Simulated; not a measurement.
ZrPbO3:

```
CELL_PARAMETERS angstrom
4.20893 0.00000 0.00000
0.00000 4.20893 0.00000
0.00000 0.00000 4.20893
ATOMIC_POSITIONS crystal
Pb 0.50000 0.50000 0.50000
Zr 0.00000 0.00000 0.00000
O 0.00000 0.50000 0.00000
O 0.00000 0.00000 0.50000
O 0.50000 0.00000 0.00000
```

The cell is a database's computed one.

- Program: an electronic-structure code
- Task: relaxation of cell and atoms
- Functional: r2SCAN
- Dispersion: D4
- Potentials or basis: built-in PAW
- Cutoff: 500 eV (not typed: the program's choice for these potentials)
- k mesh: 6 × 6 × 6
- Occupations: fermi-dirac, width 0.05 eV
- Spin: no spin polarisation

At the start: volume 14.91 Å³/atom.

Q: Where does the relaxation end?

A: It ends after 5 steps and the volume is 14.31 Å³/atom (-4.0 %); space group Pm-3m (No. 221, to 0.05 Å).

The path:
```tsv
step	energy change (eV)	largest force (eV/Å)	volume (Å³)
1	0.0000	0.0000	74.56
2	-0.0548	0.0000	70.52
3	-0.0623	0.0000	71.72
4	-0.0626	0.0000	71.54
5	-0.0612	0.0000	71.54
```

Final structure:
```xyz
5
Lattice="4.1513 0.0000 0.0000 0.0000 4.1513 0.0000 0.0000 0.0000 4.1513" Properties=species:S:1:pos:R:3 pbc="T T T"
Pb    2.0757    2.0757    2.0757
Zr    0.0000    0.0000    0.0000
O     0.0000    2.0757    0.0000
O     0.0000    0.0000    2.0757
O     2.0757    0.0000    0.0000
```

Caveat: the plane-wave basis is chosen anew once the cell has moved, so the energies of steps on either side of that aren't comparable; the PAW data sets come from PBE, with cores solved anew for the run's functional, which leaves a small shift of forces and pressure.

Run time: the r2SCAN+D4 cell relaxation behind this (5 atoms in its input) took 19 s of wall time on 2 threads of Arm Neoverse V1, with a peak memory of 0.54 GiB. The command was `dft run input.yaml --threads 2 --pin off --max-ram 5632MiB --backend cpu --events-out ev --progress --plain --runs-dir out`. The host was shared with other jobs. The program was a development build.
